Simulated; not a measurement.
## NiO2: equation of state with PBEsol

Crystal: NiO2.

```
CELL_PARAMETERS angstrom
2.43770 -1.40705 0.00000
2.43770 1.40705 0.00000
-1.60732 0.00000 4.52531
ATOMIC_POSITIONS crystal
Ni 0.00000 0.00000 0.00000
O 0.26200 0.26200 0.76900
O 0.73800 0.73800 0.23100
```

```json
{
  "Program": "unnamed code",
  "Task": "equation of state",
  "Functional": "PBEsol",
  "Potentials or basis": "built-in PAW",
  "Cutoff": "420 eV",
  "Density cutoff": "1680 eV",
  "k mesh": "11 × 11 × 6",
  "Occupations": "fermi-dirac, width 0.05 eV",
  "Spin": "collinear spin, ferromagnetic start",
  "Starting moments": "[1.0, 0.0, 0.0] μB"
}
```

* Equilibrium volume: 9.39 Å³/atom (rough: see the caveat)
* Bulk modulus at fixed shape and positions: 224 GPa (rough)

Energy against volume, from the lowest point:
| volume (Å³/atom) | energy (meV/atom) |
| --- | --- |
| 9.727 | 0.00 |
| 9.934 | 11.89 |
| 10.141 | 28.36 |
| 10.348 | 48.90 |
| 10.555 | 73.09 |
| 10.762 | 100.37 |
| 10.969 | 130.50 |

All runs of the series together: 63 s on 2 threads of Intel(R) Xeon(R) Platinum 8375C CPU @ 2.90GHz (Ice Lake), on a shared host.

Caveat: the minimum lies near or beyond the end of the volumes run; the cell was scaled at fixed shape and fractional positions, which overstates the stiffness of a crystal with free parameters, most of all of layers and chains.
